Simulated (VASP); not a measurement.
# HfTe2 (P-3m1) in VASP: a series of runs, part 2 of 2

VASP 6.6.1. The steps go on from the part before.

## 3. Single point, PBE+D3(BJ)

File INCAR:

```
SYSTEM = HfTe2
ALGO = Fast ; EDIFF = 1E-7
ENCUT = 520 ; GGA = PE
ISIF = 2 ; ISMEAR = 0
IVDW = 12 ; LASPH = .TRUE.
LCHARG = .TRUE. ; LELF = .TRUE.
LREAL = .FALSE. ; LVHAR = .TRUE.
LWAVE = .FALSE. ; NBANDS = 18
NELM = 100 ; PREC = Accurate
SIGMA = 0.1
```

File KPOINTS:

```
k-points
0
G
  12 12 6
  0 0 0
```

File POSCAR:

```
HfTe2
1.0
    3.8886405009      0.0000000000      0.0000000000
   -1.9443202505      3.3676614600      0.0000000000
    0.0000000000      0.0000000000      6.5687985133
Hf Te
1 2
Direct
    0.0000000000      0.0000000000      0.0000000000
    0.3333333333      0.6666666667      0.2727777165
    0.6666666667      0.3333333333      0.7272222835
```

Potentials or basis: VASP PAW PBE potentials, release 64 (Hf_pv, Te).

Launch:

```console
cat potpaw_PBE.64/Hf_pv/POTCAR potpaw_PBE.64/Te/POTCAR > POTCAR
mpirun -np 1 vasp_std > vasp.out
```

OUTCAR:

```text
SYSTEM = HfTe2
   EDIFF = 1E-7
   ENCUT = 520
   GGA = PE
   ISIF = 2
   ISMEAR = 0
   IVDW = 12
   LASPH = .TRUE.
   LREAL = .FALSE.
   NELM = 100
   PREC = Accurate
 IVDW          = 12

 ion  position               nearest neighbor table
   1  0.000  0.000  0.000-   2 2.87   3 2.87   3 2.87   2 2.87   3 2.87   2 2.87
   2  0.333  0.667  0.273-   1 2.87   1 2.87   1 2.87
   3  0.667  0.333  0.727-   1 2.87   1 2.87   1 2.87

  LATTYP: Found a hexagonal cell.
 ALAT       =     3.8886405009
 C/A-ratio  =     1.6892275107
[... 700 lines left out ...]

 Edisp (eV)   -1.36987

 E8    (eV) :    -0.6608

  FORCE on cell =-STRESS in cart. coord.  units (eV):
  Direction    XX          YY          ZZ          XY          YZ          ZX
  --------------------------------------------------------------------------------------
  -------------------------------------------------------------------------------------
  Total      -0.10409    -0.10409    -0.11060     0.00000     0.00000     0.00000
  in kB      -1.93874    -1.93874    -2.05999     0.00000     0.00000     0.00000
  external pressure =       -1.98 kB  Pullay stress =        0.00 kB

 VOLUME and BASIS-vectors are now :
 -----------------------------------------------------------------------------
  energy-cutoff  :      520.00
  volume of cell :       86.02
      direct lattice vectors                 reciprocal lattice vectors
     3.888640501  0.000000000  0.000000000     0.257159282  0.148470981  0.000000000
    -1.944320250  3.367661460  0.000000000     0.000000000  0.296941962  0.000000000
     0.000000000  0.000000000  6.568798513     0.000000000  0.000000000  0.152234841

 POSITION                                       TOTAL-FORCE (eV/Angst)
 -----------------------------------------------------------------------------------
      0.00000      0.00000      0.00000         0.000000      0.000000      0.000000
     -0.00000      2.24511      1.79182        -0.000000     -0.000000     -0.019529
      1.94432      1.12255      4.77698         0.000000      0.000000      0.019529
 -----------------------------------------------------------------------------------
    total drift:                               -0.000000     -0.000000     -0.000000

  FREE ENERGIE OF THE ION-ELECTRON SYSTEM (eV)
  ---------------------------------------------------
  free  energy   TOTEN  =       -19.9931193699 eV

  energy  without entropy=      -19.9890044563  energy(sigma->0) =      -19.99106191
```

stdout:

```text
POSCAR found type information on POSCAR HfTe
 POSCAR found :  2 types and       3 ions
 scaLAPACK will be used
 LDA part: xc-table for (Slater+PW92), standard interpolation
 POSCAR, INCAR and KPOINTS ok, starting setup
 FFT: planning ... GRIDC
 FFT: planning ... GRID_SOFT
 FFT: planning ... GRID
 WAVECAR not read
 entering main loop
```

Wall time 93 s (1 thread of Intel Xeon 6975P-C (Granite Rapids), shared host); peak memory 0.32 GiB.

What came out:

```
Free energy                : -19.9931 eV
Pressure                   : -0.2 GPa
Largest force              : 0.020 eV/Å
Band gap on the k mesh     : none (metal or under the smearing width)
Dispersion energy per atom : -0.457 eV
```

Forces on the atoms (eV/Å):
```
Hf   0.000  0.000  0.000
Te   0.000  0.000 -0.020
Te   0.000  0.000  0.020
```

Levels at points of the mesh, in eV from the Fermi level:
| k point | band 9 | band 10 | band 11 | band 12 | band 13 | band 14 |
| --- | --- | --- | --- | --- | --- | --- |
| (0.00, 0.00, 0.00) | 0.30 | 0.56 | 0.56 | 0.69 | 1.00 | 1.00 |
| (0.50, 0.00, 0.00) | -2.78 | -2.06 | -1.38 | 0.00 | 2.65 | 2.76 |
| (0.00, 0.00, 0.50) | -1.94 | 0.19 | 0.19 | 0.97 | 0.97 | 1.46 |
| (0.50, 0.00, 0.50) | -2.42 | -1.06 | -0.76 | -0.28 | 2.64 | 2.78 |

The run has no spin-orbit coupling, so splittings on Hf, Te are missing.

## 4. Relaxation of cell and atoms, PBE+D3(BJ)

File INCAR:

```
  ALGO = Fast
  EDIFF = 1E-6
  EDIFFG = -0.005
  ENCUT = 600
  GGA = PE
  IBRION = 2
  ISIF = 3
  ISMEAR = 0
  IVDW = 12
  LASPH = T
  LCHARG = F
  LREAL = F
  LWAVE = F
  NELM = 100
  NSW = 100
  PREC = Accurate
  SIGMA = 0.1
```

File KPOINTS:

```
k-points
0
Gamma
  12 12 6
```

POSCAR is that of step 3.

Launch:

```console
cat potpaw_PBE.64/Hf_pv/POTCAR potpaw_PBE.64/Te/POTCAR > POTCAR
mpirun -np 1 vasp_std > vasp.out
```

It took 3.8 min on 1 thread of Intel Xeon 6975P-C (Granite Rapids), shared host; peak memory 0.38 GiB.

Results (log left out):

| Item | Value |
| --- | --- |
| Free energy | -19.9934 eV |
| Relaxed volume | 28.56 Å³/atom |
| Relaxed cell | a = 3.882 Å, b = 3.882 Å, c = 6.564 Å, α = 90.00°, β = 90.00°, γ = 120.00° |
| Space group after relaxing (to 0.05 Å) | P-3m1 (No. 164) |
| Energy gained by relaxing | 0.0 meV/atom |
| Ionic steps | 9 |
| Pressure after relaxing | 0.0 GPa |
| Largest force after relaxing | 0.004 eV/Å |
| Band gap on the k mesh | none (metal or under the smearing width) |
| Dispersion energy per atom | -0.459 eV |

Forces in eV/Å, atoms in the order of the input:
```
Hf   0.000  0.000  0.000
Te   0.000  0.000  0.004
Te   0.000  0.000 -0.004
```

Step by step:
```csv
step,energy change (eV),largest force (eV/Å),pressure (GPa),volume (Å³)
1,0.0000,0.0168,-0.22,86.02
2,0.0001,0.0531,0.24,85.53
3,-0.0001,0.0090,-0.02,85.83
4,-0.0001,0.0099,-0.03,85.82
5,-0.0001,0.0312,0.10,85.68
6,-0.0001,0.0129,0.01,85.80
7,-0.0001,0.0111,-0.01,85.81
8,-0.0001,0.0091,-0.01,85.78
9,-0.0001,0.0042,0.00,85.67
```

Final structure:
```
Hf Te
1.0
     3.88203    0.00000    0.00000
    -1.94102    3.36194    0.00000
     0.00000    0.00000    6.56396
Hf Te
1 2
Direct
  0.00000 0.00000 0.00000
  0.33333 0.66667 0.27299
  0.66667 0.33333 0.72701
```

Levels at points of the mesh, in eV from the Fermi level:
| k point | band 8 | band 9 | band 10 | band 11 | band 12 | band 13 | band 14 | band 15 |
| --- | --- | --- | --- | --- | --- | --- | --- | --- |
| (0.00, 0.00, 0.00) | -2.04 | 0.31 | 0.58 | 0.58 | 0.68 | 1.01 | 1.01 | 3.77 |
| (0.50, 0.00, 0.00) | -2.85 | -2.79 | -2.06 | -1.38 | 0.00 | 2.67 | 2.78 | 3.32 |
| (0.00, 0.00, 0.50) | -1.94 | -1.94 | 0.21 | 0.21 | 0.98 | 0.98 | 1.47 | 4.50 |
| (0.50, 0.00, 0.50) | -2.78 | -2.42 | -1.06 | -0.75 | -0.29 | 2.66 | 2.81 | 3.68 |

Spin-orbit coupling is left out, which matters for the levels of Hf, Te.

## 5. Single point, PBE+D3(BJ)

File INCAR:

```
PREC = Accurate
ENCUT = 520
EDIFF = 1E-7
ISMEAR = 0
SIGMA = 0.1
LREAL = False
LASPH = True
NELM = 100
ALGO = Fast
ISIF = 2
LWAVE = False
LCHARG = False
GGA = PE
IVDW = 12
NBANDS = 18
```

File KPOINTS:

```
Automatic mesh
0
Gamma
  12 12 6
```

POSCAR is that of step 4.

Launch:

```console
cat potpaw_PBE.64/Hf_pv/POTCAR potpaw_PBE.64/Te/POTCAR > POTCAR
mpirun -np 1 vasp_std > vasp.out
```

Run time: 97 s. Hardware: 1 thread of Intel Xeon 6975P-C (Granite Rapids), shared host; peak memory 0.32 GiB.

It converged, with:

| Property | Result |
| --- | --- |
| Free energy | -19.9931 eV |
| Pressure | -0.2 GPa |
| Largest force | 0.020 eV/Å |
| Band gap on the k mesh | none (metal or under the smearing width) |
| Dispersion energy per atom | -0.457 eV |

Forces on the atoms (eV/Å):
```
Hf   0.000  0.000  0.000
Te   0.000  0.000 -0.020
Te   0.000  0.000  0.020
```

Levels at points of the mesh, in eV from the Fermi level:
```
           k point  band 7  band 8  band 9  band 10  band 11  band 12  band 13  band 14  band 15  band 16
(0.00, 0.00, 0.00)   -2.05   -2.05    0.30     0.56     0.56     0.69     1.00     1.00     3.75     3.75
(0.50, 0.00, 0.00)   -3.55   -2.84   -2.78    -2.06    -1.38     0.00     2.65     2.76     3.31     4.83
(0.00, 0.00, 0.50)   -2.84   -1.94   -1.94     0.19     0.19     0.97     0.97     1.46     4.48     4.48
(0.50, 0.00, 0.50)   -4.45   -2.77   -2.42    -1.06    -0.76    -0.28     2.64     2.78     3.68     3.77
```

The run has no spin-orbit coupling, so splittings on Hf, Te are missing.

## 6. Single point, PBE+D3(BJ)

This run uses another cell than the first one, of 32.36 Å³/atom, 1.128 times its volume.

File INCAR:

```
ALGO = Normal
EDIFF = 1E-6
ENCUT = 520
GGA = PE
ISIF = 2
ISMEAR = 0
IVDW = 12
LASPH = True
LCHARG = False
LREAL = False
LWAVE = False
NBANDS = 18
NELM = 100
PREC = Accurate
SIGMA = 0.1
```

File KPOINTS:

```
k-points
0
Gamma
  6 6 4
```

File POSCAR:

```
HfTe2
1.0
    3.9924001523      0.0000000000      0.0000000000
   -1.9962000762      3.4575199540      0.0000000000
    0.0000000000      0.0000000000      7.0323627100
Hf Te
1 2
Direct
    0.0000000000      0.0000000000      0.0000000000
    0.3333333300      0.6666666700      0.2473006500
    0.6666666700      0.3333333300      0.7526993500
```

Potentials or basis: VASP PAW PBE potentials, release 64 (Hf_pv, Te).

Launch:

```console
cat potpaw_PBE.64/Hf_pv/POTCAR potpaw_PBE.64/Te/POTCAR > POTCAR
mpirun -np 1 vasp_std > vasp.out
```

Wall time 24 s (1 thread of AMD EPYC 9R45 (Zen 5), shared host); peak memory 0.2 GiB.

Results (log left out):

- Free energy: -19.8737 eV
- Pressure: -1.6 GPa
- Largest force: 0.226 eV/Å
- Band gap on the k mesh: none (metal or under the smearing width)
- Dispersion energy per atom: -0.402 eV

Forces on the atoms (eV/Å):
```
Hf   0.000  0.000  0.000
Te   0.000  0.000  0.226
Te   0.000  0.000 -0.226
```

Stress tensor (GPa, compression positive):
```
-2.11  0.00  0.00
 0.00 -2.11  0.00
 0.00  0.00 -0.63
```

Levels at points of the mesh, in eV from the Fermi level:
```csv
k point,band 8,band 9,band 10,band 11,band 12,band 13,band 14,band 15
"(0.00, 0.00, 0.00)",-2.25,-0.28,0.24,0.24,0.81,0.83,0.83,3.94
"(0.50, 0.00, 0.00)",-2.65,-2.38,-2.26,-1.34,0.07,2.28,2.28,3.36
"(0.00, 0.00, 0.50)",-2.22,-2.22,0.11,0.11,0.82,0.82,1.28,4.26
"(0.50, 0.00, 0.50)",-2.62,-2.39,-1.39,-1.11,-0.12,2.28,2.30,3.72
```

The run has no spin-orbit coupling, so splittings on Hf, Te are missing.

## 7. Overview

| task | cell | k mesh | cutoff (eV) | gap on the mesh (eV) | pressure (GPa) | largest force (eV/Å) |
| --- | --- | --- | --- | --- | --- | --- |
| single point | P-3m1, 28.67 Å³/atom | 12 × 12 × 6 | 520 | none | -0.2 | 0.02 |
| relaxation of cell and atoms | relaxed | 12 × 12 × 6 | 600 | none | 0.0 | - |
| single point | P-3m1, 32.36 Å³/atom | 6 × 6 × 4 | 520 | none | -1.6 | 0.23 |

Alike in all rows: level PBE+D3(BJ); potentials or basis VASP PAW PBE potentials, release 64 (Hf_pv, Te); no spin polarisation; smearing gaussian 0.1 eV.

Absolute energies hang on the potentials; compare differences alone.
